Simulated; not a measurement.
# CaF3: do energies and stresses tell the same story?

These are results of DFT PBE, scalar-relativistic, plane waves, PAW, not measurements.

Cutoff 420 eV; k points 16×16×16 on the computed 4-atom cell (Γ-centred); Gaussian smearing, width 0.10 eV; collinear spin from starting moments 0 0.25 0.25 0.61 μB.

Relaxed cell: I4/mmm, a = 3.877 Å, b = 3.877 Å, c = 6.306 Å, α = 90.00°, β = 90.00°, γ = 90.00°, 4 atoms in the primitive cell. Whether it is the stable form of this composition wasn't checked.

Energies at zero smearing and pressures from the stress tensor, at volumes with shape and atoms relaxed:
| V (Å³/atom) | E − E(first) (meV/atom) | P (GPa) |
| --- | --- | --- |
| 10.427 | 0.00 | 12.53 |
| 10.783 | -23.20 | 8.57 |
| 11.138 | -38.32 | 5.21 |
| 11.493 | -46.58 | 2.40 |
| 11.849 | -49.11 | 0.00 |
| 12.204 | -46.75 | -2.02 |
| 12.560 | -40.27 | -3.73 |
| 13.034 | -26.31 | -5.60 |

Question: Check P = −dE/dV between neighbouring volumes, and get the bulk modulus from the pressures alone.

Answer: With 1 eV/Å³ = 160.2 GPa:
```
middle V (Å³/atom)  −ΔE/ΔV (GPa) mean P (GPa)
            10.605        10.458        10.550
            10.960         6.812         6.887
            11.316         3.723         3.802
            11.671         1.141         1.197
            12.027        -1.064        -1.011
            12.382        -2.917        -2.874
            12.797        -4.720        -4.664
```

The two differ by 0.09 GPa at most. The mean of two end pressures misses the average over a step by about ΔV² P″/12, up to 0.06 GPa here; with that taken off 0.04 GPa remains. The stress is the derivative of the free energy, not of the energy at zero smearing, and with free energies 0.01 GPa remains. Around V = 11.849 Å³/atom, the two neighbours give B = −V ΔP/ΔV = 11.849 × 4.42 / 0.711 = 73.6 GPa, against B0 = 73.1 GPa from the Birch–Murnaghan fit of the energies.

Only this magnetic start was tried.

Run times: 9 of the runs behind this (inputs of 4 atoms) took 2.2 to 13 min of wall time each (median 3 min), on one thread of Intel Xeon at 2.5 GHz (Skylake/Cascade Lake) or Intel Xeon at 2.7 GHz. Of these: PBE fixed-volume relaxation (7 runs), 2.2 to 3.5 min each; PBE cell relaxation, 13 min. Launch command: `dft run input.yaml --threads 1 --pin off --max-ram 2560MiB --backend cpu --events-out ev --progress --plain --runs-dir out`. This isn't a like-for-like benchmark. The hosts were shared with other jobs. The program was a development build.
